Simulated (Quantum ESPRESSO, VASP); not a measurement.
## SiC: highest zone-centre phonon by level of theory

Symmetry: F-43m, No. 216, cubic system. Conventional cell: a = 4.358 Å, b = 4.358 Å, c = 4.358 Å, α = 90.00°, β = 90.00°, γ = 90.00°. Around Si (site symmetry -43m) lie 4 C at 1.89 Å. Around C (site symmetry -43m) lie 4 Si at 1.89 Å.

```csv
rung,level,program and potentials,cutoff (eV),k mesh,smearing,task,highest zone-centre phonon (cm⁻¹),notes
LDA,LDA,"Quantum ESPRESSO, PseudoDojo 0.4.1 SR LDA standard",1116,"6 × 6 × 6, shifted",fermi-dirac 0.05,phonons and Raman activities,798,cell relaxed first (10.11 Å³/atom)
GGA,PBE,"Quantum ESPRESSO, GBRV 1.5 PBE",612,"6 × 6 × 6, shifted",fermi-dirac 0.05,phonons,776,cell relaxed first (10.49 Å³/atom)
GGA,PBE,"Quantum ESPRESSO, SSSP 1.3 efficiency PBE",748,"6 × 6 × 6, shifted",fermi-dirac 0.05,phonons,776,cell relaxed first (10.51 Å³/atom)
GGA,PBE,"VASP, PBE PAW files C, Si, 600 eV",600,7 × 7 × 7,fermi-dirac 0.05,phonons,775,cell relaxed first (10.49 Å³/atom)
GGA + dispersion,PBE+D2,"Quantum ESPRESSO, PseudoDojo 0.4.1 SR PBE standard",1116,"6 × 6 × 6, shifted",fermi-dirac 0.05,phonons,793,cell relaxed first (10.32 Å³/atom)
GGA,WC,"Quantum ESPRESSO, GBRV 1.5 PBE",612,"6 × 6 × 6, shifted",fermi-dirac 0.05,phonons,785,potentials made for PBE; cell relaxed first (10.39 Å³/atom)
GGA,revPBE,"Quantum ESPRESSO, GBRV 1.5 PBE",612,"6 × 6 × 6, shifted",fermi-dirac 0.05,phonons,773,potentials made for PBE; cell relaxed first (10.53 Å³/atom)
non-local van der Waals functional,rev-vdW-DF2,"Quantum ESPRESSO, PseudoDojo 0.4.1 SR PBE standard",1116,"6 × 6 × 6, shifted",fermi-dirac 0.05,phonons,779,potentials made for PBE; cell relaxed first (10.50 Å³/atom)
non-local van der Waals functional,vdW-DF-cx,"Quantum ESPRESSO, GBRV 1.5 PBE",612,"6 × 6 × 6, shifted",fermi-dirac 0.05,phonons,785,potentials made for PBE; cell relaxed first (10.41 Å³/atom)
non-local van der Waals functional,vdW-DF-cx,"Quantum ESPRESSO, PseudoDojo 0.4.1 SR PBE standard",1116,"6 × 6 × 6, shifted",fermi-dirac 0.05,phonons,(a),potentials made for PBE
meta-GGA + dispersion,SCAN+D3(zero damping),"VASP, PBE PAW files C_GW, Si_GW, 680 eV",680,7 × 7 × 7,fermi-dirac 0.1,phonons,804,potentials made for PBE; cell relaxed first (10.25 Å³/atom)
meta-GGA,r2SCAN,"VASP, PBE PAW files C, Si, 600 eV",600,7 × 7 × 7,gaussian 0.05,phonons,799,potentials made for PBE; cell relaxed first (10.32 Å³/atom)
```

All rows: no spin polarisation. Smearing widths are in eV. The cell comes from a database and isn't always the measured one. Meshes differ between rows, which moves values too. All levels ran on this one cell, unrelaxed unless noted. Frequencies are at q = 0 without the long-range field, so in polar crystals they are those of transverse modes; the cell's volume weighs on them. Meshes are those of the run's cell of 2 atoms unless a note names another. Runs on faulty files, with rough fits or with known faults for this quantity aren't shown. No row holds spin-orbit coupling.

**Question.** Estimate the value left out from the other rows.

**Answer.** (a) 792 cm⁻¹.

Wall times: revPBE phonon run in Quantum ESPRESSO, 58 s on one thread; PBE phonon run in Quantum ESPRESSO (2 runs), 55 to 64 s each on one thread; vdW-DF-cx phonon run in Quantum ESPRESSO (2 runs), 4.6 to 4.8 min each on one thread. Between them, the runs used one thread of various Arm Neoverse and Intel Xeon processors. The times give a sense of scale, and aren't a controlled comparison. The hosts were shared, so the times are rough. Quantum ESPRESSO was version 7.5.
